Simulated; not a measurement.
Runs of the program on TiSe2. Symmetry: P-3m1, No. 164, trigonal system. Conventional cell: a = 3.536 Å, b = 3.536 Å, c = 6.004 Å, α = 90.00°, β = 90.00°, γ = 120.00°. Se (site symmetry 3m) is surrounded by 3 Ti at 2.55 Å. Ti (site symmetry -3m) has 6 Se at 2.55 Å as nearest neighbours.

```tsv
task	potentials or basis	spin	cell	k mesh	cutoff (eV)	pressure (GPa)	largest force (eV/Å)
relaxation of cell and atoms	all-electron LAPW, scalar-relativistic	off	relaxed	9 × 9 × 5	-	0.0	-
band structure	all-electron LAPW, relativistic spinors	SOC, no magnetisation	as given	7 × 7 × 4	251	(a)	0.09
relaxation of cell and atoms	all-electron LAPW, scalar-relativistic	off	relaxed to 30 GPa	9 × 9 × 5	-	30.0	-
relaxation of cell and atoms	all-electron LAPW, scalar-relativistic	off	relaxed to 5 GPa	9 × 9 × 5	-	5.0	-
band structure	all-electron LAPW, scalar-relativistic	off	as given	7 × 7 × 4	248	-2.4	0.09
relaxation of cell and atoms	all-electron LAPW, scalar-relativistic	off	relaxed to 10 GPa	9 × 9 × 5	-	10.0	-
relaxation of cell and atoms	all-electron LAPW, scalar-relativistic	off	relaxed to 20 GPa	9 × 9 × 5	-	20.0	-
```

Alike in all rows: level PBEsol; smearing fermi-dirac 0.05 eV; basis error allowed 0.002 eV/atom.

Question: Estimate the missing entries.

Answer: (a) -2.3.

Caveats: this functional lacks dispersion, which binds the layers, so the pressure and a relaxed spacing across them are unreliable; the k mesh is thin for a metal, which can move the energy by tens of meV per atom (some runs).

Wall time of the runs with 3 atoms in the input: PBEsol band structure, 12 s; PBEsol cell relaxation (5 runs), 51 to 77 s each; PBEsol band structure with spin-orbit coupling, 2 min. They ran on 2 threads of Arm Neoverse V1. Launch command: `dft run input.yaml --threads 2 --pin off --max-ram 8192MiB --backend cpu --events-out ev --progress --plain --runs-dir out`. Each time covers all that its run computed. The hosts were shared with other jobs. The program was a development build.
